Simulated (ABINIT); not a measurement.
ZrSeS:

```
Zr Se S
1.0
     3.75002    0.00000    0.00000
    -1.87501    3.24762    0.00000
     0.00000    0.00000    6.23482
Zr Se S
1 1 1
Direct
  0.00000 0.00000 0.01251
  0.66667 0.33333 0.75338
  0.33333 0.66667 0.23411
```

The cell comes from a database or a generator and needn't be the stable form of this composition.

Base run:

- Program: ABINIT 10.8.3 (patched build)
- Functional: PBEsol
- Potentials or basis: PseudoDojo NC SR PBEsol v0.4.1 standard
- Cutoff: 1170 eV
- k mesh: 8 × 8 × 5
- Occupations: fermi-dirac, width 0.05 eV
- Spin: no spin polarisation

Its results: band gap on the k mesh 0.64 eV, indirect (least direct gap 1.22 eV); pressure -2.4 GPa; largest force 0.171 eV/Å.

Q: The run is repeated on the same cell with these changes: functional from PBEsol to LDA; potentials or basis from PseudoDojo NC SR PBEsol v0.4.1 standard to JTH PAW LDA v2.0; cutoff from 1170 eV to 544 eV; valence electrons from 34 to 24. What comes out?

A: Band gap on the k mesh 0.61 eV, indirect (least direct gap 1.18 eV); pressure -4.5 GPa; largest force 0.333 eV/Å.

Caveats: an odd mesh through Γ misses points on the zone boundary, where band edges often lie (some runs); this functional lacks dispersion, which binds the layers, so the pressure and a relaxed spacing across them are unreliable (some runs).

Not every run made on this cell is shown here.

Wall time of the runs with 3 atoms in the input: LDA band structure, 85 s on one thread of Intel Xeon Platinum 8488C (Sapphire Rapids); PBEsol single point, 6.6 min on one thread of Intel Xeon Platinum 8259CL (Skylake/Cascade Lake). Launch command: `abinit run.abi > log 2>&1`. The times give a sense of scale, and aren't a controlled comparison. The hosts were shared with other jobs.
